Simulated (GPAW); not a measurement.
# SrO in GPAW: the effect of target pressure

The system is SrO.

```
Sr O
1.0
     0.00000    2.56630    2.56630
     2.56630    0.00000    2.56630
     2.56630    2.56630    0.00000
Sr O
1 1
Cartesian
  2.5663 2.5663 2.5663
  0.0000 0.0000 0.0000
```

Alike in all runs:

* Program: GPAW 26.7.0
* Task: relaxation of cell and atoms
* Functional: PBEsol
* Potentials or basis: PAW data sets generated in the run's folder for this functional
* Cutoff: 800 eV
* Basis: pw
* k mesh: 9 × 9 × 9
* Occupations: fermi-dirac, width 0.05 eV
* Spin: no spin polarisation

Each run relaxes the cell or the atoms first.

```csv
target pressure,target pressure,relaxed volume (Å³/atom),gap on the mesh (eV)
0 GPa,-,?,?
2 GPa,2 GPa,16.56,3.29
5 GPa,5 GPa,16.11,3.28
10 GPa,10 GPa,15.49,3.24
20 GPa,20 GPa,14.53,3.11
30 GPa,30 GPa,13.81,2.97
```

**Question.** What does the run with target pressure 0 GPa give?

**Answer.** Relaxed volume 16.90 Å³/atom; gap on the mesh 3.31 eV.

Worked out: In Murnaghan's law V^(-B') rises as a straight line in P. The other rows fit best with B' = 4.1, V0 = 16.89 Å³/atom and B0 = 96 GPa, which gives 16.89 Å³/atom at 0 GPa, against the run's 16.90. A parabola through the other rows of the gap on the mesh, of slope -0.00574 eV per GPa there, extrapolates to 3.31 eV, against the run's 3.31.

Caveats: the real-space grid changes only in steps as the cell moves; an odd mesh through Γ misses points on the zone boundary, where band edges often lie; the relaxation stopped at its first step, so nothing moved (some runs); the volume moved by over 15 % at a fixed basis, so the end points are rough (some runs).

Run times: 6 timed runs behind this (PBEsol cell relaxation; inputs of 2 atoms) needed 17 to 66 s of wall time each (median 53 s), on one thread of Arm Neoverse V2. The hosts were shared with other jobs, which can slow a run.
